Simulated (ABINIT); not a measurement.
A run of ABINIT 10.8.3 (patched build):

Contents of run.abi:

```
# Pseudopotentials
pp_dirpath "./"
pseudos "Ag.GGA_PBE-JTH.xml, Pd.GGA_PBE-JTH.xml"

# Structure
structure "poscar:POSCAR"
natom 2

# Plane-wave basis
ecut 22.0
pawecutdg 44.0
pawxcdev 0

# k points
kptopt 1
ngkpt 11 11 11
nshiftk 1
shiftk 0.0 0.0 0.0

# Exchange and correlation
ixc 11

# Bands and occupations
nband 19
occopt 3
tsmear 0.05 eV

# SCF cycle
nstep 100
tolvrs 1.0e-9

# Output
iomode 3
prtwf 0
prtden 0
prteig 0
prtebands 0
enunit 2
```

File POSCAR:

```
AgPd
1.0
    1.4119428162      0.8151855650      4.6343553347
   -1.4119428162      0.8151855650      4.6343553347
    0.0000000000     -1.6303711300      4.6343553347
Ag Pd
1 1
Direct
    0.0000000000      0.0000000000      0.0000000000  Ag
    0.5000000000      0.5000000000      0.5000000000  Pd
```

Potentials or basis: JTH PAW PBE v2.0.

Launch:

```console
$ abinit run.abi > log 2>&1
```

Hardware: 1 thread of Arm Neoverse V1, with other jobs on the host.

Problem. How long does it take, and how much memory?

Solution. Run time: 6.8 min on 1 thread of Arm Neoverse V1, on a shared host, peak memory 0.3 GiB. Counts: scf iterations 24, mpi ranks 1, k points 146, bands 19, plane waves 1078.
